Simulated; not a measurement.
## YS: levels along high-symmetry lines

```
Y S
1.0
     0.00000    2.74365    2.74365
     2.74365    0.00000    2.74365
     2.74365    2.74365    0.00000
Y S
1 1
Direct
  0.50000 0.50000 0.50000
  0.00000 0.00000 0.00000
```

Atom numbers follow the list: Y1, S2.

The cell comes from COD entry 1539528, which wasn't checked; take it as a given geometry.

Spin polarisation is left out, and whether a magnetic state lies lower isn't shown here.

All numbers below come from DFT, PBE, all-electron LAPW, Dirac equation with spin-orbit coupling.

Sampling and basis: a Γ-centred 10×10×10 k mesh, Fermi–Dirac smearing of 0.02 eV, basis error target 1 meV/atom, no spin polarisation.

Points in fractions of the reciprocal vectors of this cell: Γ (0, 0, 0), X (0.5, 0, 0.5), U (0.625, 0.25, 0.625), K (0.375, 0.375, 0.75), L (0.5, 0.5, 0.5), W (0.5, 0.25, 0.75). The path joins them by straight lines in the order Γ–X–U–K–Γ–L–W–X; legs that retrace an earlier one aren't tabulated. Energies are in eV from the Fermi level.

**Question.** Is there a gap?

**Answer.** none: bands cross the Fermi level, a metal.

**Question.** List the levels between -8 and 0.5 eV at the symmetry points.

**Answer.** 
Γ: -3.57 (×2), -3.45 (×4), -0.23 (×4), -0.19 (×2)
X: -5.59 (×2), -4.25 (×2), -4.13 (×2), -2.37 (×2)
U: -5.65 (×2), -5.47 (×2), -4.79 (×2), -0.62 (×2)
K: -5.65 (×2), -5.47 (×2), -4.79 (×2), -0.62 (×2)
L: -7.17 (×2), -5.34 (×2), -5.31 (×2)
W: -5.52 (×2), -5.31 (×2), -5.25 (×2)

The run behind this (2 atoms in its input) took 42 s of wall time on one thread (processor not recorded). The program was a development build.
